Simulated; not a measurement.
# Sn (I4_1/amd): a series of runs, part 2 of 2

Earlier steps stand in the parts before.

**5. Band structure, RPBE**

The input, input.yaml:

```yaml
crystal:
  lattice:
    - [-2.9401404553, 2.9401404553, 1.5993019889]
    - [2.9401404553, -2.9401404553, 1.5993019889]
    - [2.9401404553, 2.9401404553, -1.5993019889]
  atoms:
    - { symbol: Sn, position: [0.0, 0.0, 0.0] }
    - { symbol: Sn, position: [0.75, 0.25, 0.5] }
hamiltonian:
  xc: rpbe
  pseudopotentials: { kind: paw }
kpoints:
  mp_grid: { grid: [9, 9, 9] }
  band_path:
    path:
      - [[0.0, 0.0, 0.0], [0.0, 0.0, 0.5], [-0.5, 0.5, 0.5], [0.0, 0.0, 0.0], [0.3239715651, 0.3239715651, -0.3239715651], [0.25, 0.25, 0.25], [0.0, 0.5, 0.0], [-0.3239715651, 0.6760284349, 0.3239715651], [-0.5, 0.5, 0.5]]
      - [[0.0, 0.0, 0.5], [0.25, 0.25, 0.25]]
    npoints: 14
scf:
  occupations: { method: fermi_dirac, width: 0.05 }
  n_extra_bands: 6
output:
  forces: true
  stress: true
  eigenvalues: true
  fatbands: false
```

Potentials or basis: built-in PAW.

On the command line:

```
$ dft run input.yaml --threads 2 --pin off --max-ram 5632MiB --backend cpu --events-out ev --progress --plain --runs-dir out
```

Standard output:

```text
Warning: RAYON_NUM_THREADS=2 ignored (pool sized by the plan → 2); use --threads N
scf.n_extra_bands = 6 over 14 filled bands (N_el = 28.0): the run solves 20 bands
Engine: dft, x86_64-unknown-linux-gnu
Pseudopotentials: kind: paw
Pseudopotential: Sn, paw, valence charge 14, recommended cutoff 420 eV (normal), Sn.paw
Functional definition: RPBE
  parameter kappa = 0.804
  parameter beta = 0.06672455060314922
  exchange = rpbe_x(kappa = kappa, mu = beta*pi^2/3)
  correlation = pbe_c(beta = beta)
Crystal: 2 atoms, lattice volume = 55.300 Å³
Basis set: ecut = 420 eV, 1109 PW (Γ), exchange–correlation on 60×60×60 points (8 copies of the dense FFT grid, shifted against one another)
Bands: 20, of which v1, the nominal top of the filled ones, is band 14 counted from 1 (13 counted from 0)
Symmetry: 16 space group operations
Space group: I41/amd (ITA 141), of the structure as read, at distance tolerance 3.8e-5 Å
k-points: 75 of 729
Non-local potential: Sn, projectors of the file, l = 0: 2, l = 1: 2, l = 2: 2, l = 3: 2
PAW form: soft (Blöchl's): semilocal exchange-correlation on the pseudo side does not see the compensation charge
PAW frozen core: Sn, regenerated for the run's functional, and the local potential with it (the file was generated under x = pbe(κ = 0.804, μ = 0.2195149727645171), c = pbe(β = 0.06672455060314922))
PAW one-centre angular grid: Sn, 590 points (default); XC on 64 Gauss nodes
Initial density: superposition of atomic densities (neutral atoms: chi_scale 0, normalization atom), corrected by the library's trained network
Initial wavefunctions: pseudopotential atomic-orbital guess
Functional: x = rpbe, c = pbe(β = 0.06672455060314922)
SCF iter   1: F=—  HF=-12065.409939 eV  |F-HF|=—  |Δ(HF+E_count)|=         —  Δρ=2.88e-3  dr2=2.08e-3  ethr=1.77e-3  ⟨swp⟩=6.4  Hψ=7954  notcnv=0  defer=2
preconditioner: auto → Kerker (q_TF=auto, 2.436 Å⁻¹)  [metal: Δε(μ)=0.018 eV  Ē_g=21.852 eV  σ=0.050 eV  W_gap=0.09  n_scr=16 (ndim 8)  ℏωp=26.4 eV  f_vac=0.000  D(μ)=0.95/eV (n_scr^D=4)]
SCF iter   2: F=—  HF=-12065.408669 eV  |F-HF|=—  |Δ(HF+E_count)|=   1.27e-3  Δρ=1.12e-3  dr2=3.78e-4  ethr=7.44e-6  ⟨swp⟩=2.1  Hψ=2995  notcnv=0  defer=11
SCF iter   3: F=—  HF=-12065.408718 eV  |F-HF|=—  |Δ(HF+E_count)|=   4.95e-5  Δρ=5.13e-4  dr2=9.76e-5  ethr=1.35e-6  ⟨swp⟩=1.0  Hψ=1418  notcnv=0  defer=11
SCF iter   4: F=—  HF=-12065.408735 eV  |F-HF|=—  |Δ(HF+E_count)|=   1.66e-5  Δρ=8.71e-5  dr2=6.07e-6  ethr=3.49e-7  ⟨swp⟩=2.1  Hψ=1665  notcnv=0  defer=11
SCF iter   5: F=—  HF=-12065.408736 eV  |F-HF|=—  |Δ(HF+E_count)|=   7.76e-7  Δρ=2.13e-5  dr2=2.77e-7  ethr=2.17e-8  ⟨swp⟩=2.1  Hψ=1781  notcnv=0  defer=11
SCF iter   6: F=-12065.408736 eV  HF=-12065.408736 eV  |F-HF|=2.24e-9  |Δ(HF+E_count)|=   8.81e-8  Δρ=4.18e-6  dr2=9.68e-9  ethr=3.57e-10  ⟨swp⟩=8.2  Hψ=8085  notcnv=0
SCF 1 converged in 6 iterations: F = -12065.408736 eV  dr2 = 9.68e-9
NSCF: frozen V_eff on 128 k-points
SCF converged after 6 iterations
Free energy (F): -12065.408736 eV
Harris-Foulkes:  -12065.408736 eV  (|F-HF|=2.24e-9)
Internal energy: -12065.401168 eV  (E = F + TS)
E sigma→0 (E₀):  -12065.404952 eV
Entropy (-TS):   -0.007568 eV (-3.784 meV/atom)
Fermi energy:    10.597221 eV
--- Per-component energies (eV) ---
  E_band       = -168.992920
  E_kinetic    = 372.263547
  E_local      = -1723.773066  (includes V_loc(G=0)·N_el)
  E_nonlocal   = -66.066049
  E_hartree    = 1074.805914
  E_xc         = -766.077591
  E_vxc        = -190.409853  (∫ρ·V_xc dr)
  E_paw        = -8288.865874  (= ΣΔE_a)
  E_vpaw       = -710.615620  (= ΣTr[D̂ρ^β])
  E_aug_tail   = -0.000001  (compensation charges beyond the density's cutoff)
  E_ewald      = -2667.740604
  E_core_change = 0.052555  (= ΣΔE_core)
  E_smearing   = -0.007568  (= −TS)
  E_closure    = 0.000000  (closes the sum)
  Σ components = -12065.408736   (vs F -12065.408736, Δ=0.00e0)
--- Forces (eV/Å), atoms counted from 1 ---
  atom   1  Sn    -0.00000000     0.00000000     0.00000000
  atom   2  Sn     0.00000000     0.00000000     0.00000000
  max |Σ_I F_I| component: 6.94e-18 eV/Å
--- Stress (GPa, compression-positive) ---
        3.016372       0.000000       0.000000
        0.000000       3.016372       0.000000
       -0.000000      -0.000000       2.560846
  P = ⅓ Tr σ = 2.8645 GPa (28.645 kbar)
--- Band table (eV; the first three rows and the last of 75) ---
  k-point 0: bands = ["-11.1094", "-11.0333", "-10.9908", "-10.9809", "-10.8407", "-10.8407", "-10.8306", "-10.8306", "-10.7485", "-10.6433", "-0.4029", "6.9271", "8.6427", "8.6427", "13.5444", "16.7321", "16.7321", "17.3531", "17.4629", "20.2752"]
  k-point 1: bands = ["-11.0998", "-11.0349", "-10.9871", "-10.9827", "-10.8453", "-10.8355", "-10.8281", "-10.8270", "-10.7542", "-10.6531", "-0.2935", "6.1031", "8.7726", "9.2605", "14.0528", "15.7987", "16.1355", "17.3143", "17.4523", "20.8072"]
  k-point 2: bands = ["-11.0720", "-11.0384", "-11.0015", "-10.9601", "-10.8600", "-10.8236", "-10.8230", "-10.8165", "-10.7701", "-10.6796", "0.0348", "4.7671", "9.1586", "10.0867", "14.3787", "14.9520", "15.4664", "17.0008", "17.1657", "20.4568"]
  k-point 74: bands = ["-11.0451", "-11.0439", "-10.8824", "-10.8579", "-10.8564", "-10.8490", "-10.8371", "-10.8256", "-10.8204", "-10.8196", "2.7964", "3.1525", "5.9214", "6.2846", "15.6272", "15.6345", "19.1717", "19.6539", "22.1427", "22.8471"]
```

Wall time 10 s (2 threads of Intel Xeon at 2.50GHz (Skylake/Cascade Lake), shared host); peak memory 0.38 GiB.

What came out:

```
Free energy            : -12065.4087 eV
Pressure               : 2.9 GPa
Band gap on the k mesh : none (metal or under the smearing width)
```

Levels at the corners of the path, in eV from the Fermi level:
```
point  band 11  band 12  band 13  band 14  band 15  band 16  band 17  band 18
    Γ   -11.00    -3.67    -1.95    -1.95     2.95     6.13     6.13     6.76
    X    -8.80    -8.80     0.57     0.57     1.53     1.53     5.97     5.97
    M    -7.50    -7.50    -4.73    -4.73     5.00     5.00     9.23     9.23
    Γ   -11.00    -3.67    -1.95    -1.95     2.95     6.13     6.13     6.76
    Z    -6.45    -5.54    -3.00    -2.87    -2.87     3.00     5.49     5.49
    P    -5.93    -5.93    -3.48    -3.48     3.52     3.52     3.89     3.89
    N    -6.86    -5.34    -2.32    -1.68    -1.12     2.23     2.81     4.59
   Z1    -6.45    -5.54    -3.00    -2.87    -2.87     3.00     5.49     5.49
    M    -7.50    -7.50    -4.73    -4.73     5.00     5.00     9.23     9.23
    X    -8.80    -8.80     0.57     0.57     1.53     1.53     5.97     5.97
    P    -5.93    -5.93    -3.48    -3.48     3.52     3.52     3.89     3.89
```

Caveat: spin-orbit coupling is left out, which moves the levels of the heavy elements; the PAW data sets come from PBE, with cores solved anew for the run's functional, which leaves a small shift of forces and pressure.

**6. The runs side by side**

| level | spin | k mesh | points for each segment of the path | mesh quality | gap on the mesh (eV) | pressure (GPa) |
| --- | --- | --- | --- | --- | --- | --- |
| HSEsol | off | 5 × 5 × 5 | 4 | coarse | none | -1.9 |
| HSE06 | off | 5 × 5 × 5 | 4 | coarse | none | -0.1 |
| PBEsol | SOC, no magnetisation | 7 × 7 × 7 | 14 | not flagged | none | -1.6 |
| RPBE | off | 9 × 9 × 9 | 14 | not flagged | none | 2.9 |

Alike in all rows: task band structure; potentials or basis built-in PAW; cell as given; cutoff (eV) 420; smearing fermi-dirac 0.05 eV.

Caveats: some runs use coarse meshes; the PAW data sets come from PBE, with cores solved anew for the run's functional, which leaves a small shift of forces and pressure; spin-orbit coupling is left out, which moves the levels of the heavy elements (some runs); the thresholds are loose for stress (some runs).

Total energies depend on the potentials used, so only differences within one code and one set of settings carry meaning.
